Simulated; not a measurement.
**ZnCdGa4S8 — ⁷¹Ga NMR of the central transition**

Cell: a computed structure from the Materials Project (it need not be an observed phase), atoms as given.

```cif
data_ZnCdGa4S8
_symmetry_space_group_name_H-M 'P-4'
_symmetry_Int_Tables_number 81
_cell_length_a 5.5105
_cell_length_b 5.5105
_cell_length_c 10.4121
_cell_angle_alpha 90.000
_cell_angle_beta 90.000
_cell_angle_gamma 90.000
loop_
_atom_site_label
_atom_site_type_symbol
_atom_site_symmetry_multiplicity
_atom_site_Wyckoff_symbol
_atom_site_fract_x
_atom_site_fract_y
_atom_site_fract_z
Zn Zn 1 d 0.5000 0.5000 0.5000
Cd Cd 1 a 0.0000 0.0000 0.0000
Ga3 Ga 1 c 0.5000 0.5000 0.0000
Ga4 Ga 1 b 0.0000 0.0000 0.5000
Ga5 Ga 2 g 0.0000 0.5000 0.2536
S7 S 4 h 0.2437 0.7551 0.3725
S8 S 4 h 0.7329 0.2688 0.8624
```

One atom of each set is listed.

Method: Kohn–Sham DFT, r2SCAN, plane waves and PAW, scalar-relativistic, 500 eV cutoff, Γ-centred 5×5×3 k-points, Fermi–Dirac smearing 0.02 eV.

⁷¹Ga has I = 3/2 and Q = 107.0 mb (Pyykkö 2018); at 14.1 T its Larmor frequency is ν₀ = 183.6 MHz. Only the quadrupole interaction is simulated: positions count from each site's isotropic chemical shift, and J coupling is left out, as are shift anisotropy and dipolar coupling, which fast spinning averages.

The Ga sites: Ga3 (1 atom; 4 S at 2.31 Å); Ga4 (1 atom; 4 S at 2.32 Å); Ga5 (2 atoms; 4 S at 2.30–2.31 Å).

Fitted components of the simulated spectrum:

```
component  |C_Q| (MHz)     η
        A         2.25  0.59
        B         2.96  0.00
        C         3.82  0.00
```

(1) Which site most likely gives which component?

Answers

(1) By the calculation, A is Ga5, B is Ga4, C is Ga3. An axis of threefold or higher order runs through Ga4 and Ga3, so V_zz lies along it and η is zero.

Hardware: 1 thread of Arm Neoverse V1 (aarch64; 8 cores open to the job, memory cap 2.5 GiB, no GPU), a shared host with a load of 0.6 a core. Wall time 2.1 min, CPU time 2.1 min, peak memory 1.3 GiB.
